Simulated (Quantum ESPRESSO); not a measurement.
Runs of Quantum ESPRESSO 7.5 on TiAs. It takes space group P6_3/mmc (No. 194, hexagonal). Conventional cell: a = 3.680 Å, b = 3.680 Å, c = 6.024 Å, α = 90.00°, β = 90.00°, γ = 120.00°. As (site symmetry -6m2) is surrounded by 6 Ti at 2.60 Å. Ti (site symmetry -3m) is surrounded by 6 As at 2.60 Å. The cell is a database's computed one.

```csv
level,ASE optimiser,dispersion computed by,rVV10 parameter b,gap on the mesh (eV),pressure (GPa),relaxed volume (Å³/atom)
PBEsol+D4,BFGS,dftd4 4.3.1 through ASE,-,none,-0.1,16.88
PBEsol,LBFGS,-,-,none,-0.1,(a)
PBEsol+rVV10,BFGS,-,6.3,none,0.0,16.77
PBEsol+D3,BFGS,-,-,none,0.0,16.77
PBEsol+D3(BJ),BFGS,-,-,none,0.0,16.56
```

Alike in all rows: task relaxation of cell and atoms; potentials or basis GBRV 1.5 PBEsol; no spin polarisation; cell relaxed; k mesh 8 × 8 × 5; cutoff (eV) 612; smearing fermi-dirac 0.05 eV.

Problem. Estimate the missing entries.

Solution. (a) 17.14.

Caveats: pairwise dispersion overbinds metals, which lowers pressure and volume (some runs); rVV10's parameter b was fitted to another functional (some runs).

A k mesh can miss the band edges, and the runs leave out spin-orbit coupling on As.

A gap of «none» marks a metal or a gap under the smearing width.

Cost: 5 timed runs behind this (inputs of 4 atoms) needed 3.5 to 4.7 min of wall time each (median 4.4 min), on 2 MPI ranks of Arm Neoverse V1. Among them: PBEsol cell relaxation, 3.5 min; PBEsol+D4 cell relaxation, 4 min; PBEsol+D3(BJ) cell relaxation, 4.4 min; PBEsol+D3 cell relaxation, 4.4 min. This isn't a like-for-like benchmark. The hosts were shared with other jobs.
